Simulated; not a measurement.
**TlBiSe$_{2}$: what symmetry allows forces and stress to be**

```
Tl Bi Se
1.0
     2.18484    1.26142    7.62594
    -2.18484    1.26142    7.62594
     0.00000   -2.52284    7.62594
Tl Bi Se
1 1 2
Cartesian
  0.0000 0.0000 11.4389
  0.0000 0.0000 0.0000
  0.0000 0.0000 16.8596
  0.0000 0.0000 6.0183
```

These are results of DFT PBE, scalar-relativistic, plane waves, PAW, not measurements.

Plane waves to 420 eV, a k mesh through Γ of 12×12×12 on the computed 4-atom cell and Gaussian smearing (0.05 eV); no spin polarisation.

This distorted cell has space group R-3m, with 12 operations.

Task: Without a calculation: in which directions can each atom feel a force?

Result: A force must be left unchanged by every operation that keeps its atom in place, so it lies in the space that those operations leave fixed. Atoms that the group maps onto each other feel forces of one size.
```json
{"atom": "Tl1", "site symmetry": "-3m", "operations at the site": "12", "equivalent to atom": "1", "allowed force (Cartesian)": "none"}
{"atom": "Bi2", "site symmetry": "-3m", "operations at the site": "12", "equivalent to atom": "2", "allowed force (Cartesian)": "none"}
{"atom": "Se3", "site symmetry": "3m", "operations at the site": "6", "equivalent to atom": "3", "allowed force (Cartesian)": "along (0.00, 0.00, 1.00)"}
{"atom": "Se4", "site symmetry": "3m", "operations at the site": "6", "equivalent to atom": "3", "allowed force (Cartesian)": "along (0.00, 0.00, 1.00)"}
```

That leaves 1 independent force component of 12. A relaxation in this cell that keeps the symmetry moves the atoms in these directions alone.

Task: And the stress tensor?

Result: It must be invariant under the point group, which leaves 2 independent components: yz, xz, xy vanish; xx = yy.

Task: Do the computed values obey this?

Result: Yes. Forces (eV/Å):
```
Tl1  0.000  0.000  0.000
Bi2  0.000  0.000  0.000
Se3  0.000  0.000  0.153
Se4  0.000  0.000 -0.153
```

Stress (GPa, compression positive, xx yy zz yz xz xy): -0.73 -0.73 -0.10 0.00 0.00 0.00. The program imposes the same operations on density, forces and stress, so this confirms the analysis and is no independent test of the calculation.

Spin–orbit coupling is left out, which can shift energies with elements as heavy as these.

Time and hardware: the PBE single point behind this (4 atoms in its input) took 37 s on one thread (processor not recorded). Command: `dft run input.yaml --threads 1 --pin off --max-ram 1331MiB --backend cpu --events-out ev --progress --plain --runs-dir out`. The program was a development build.
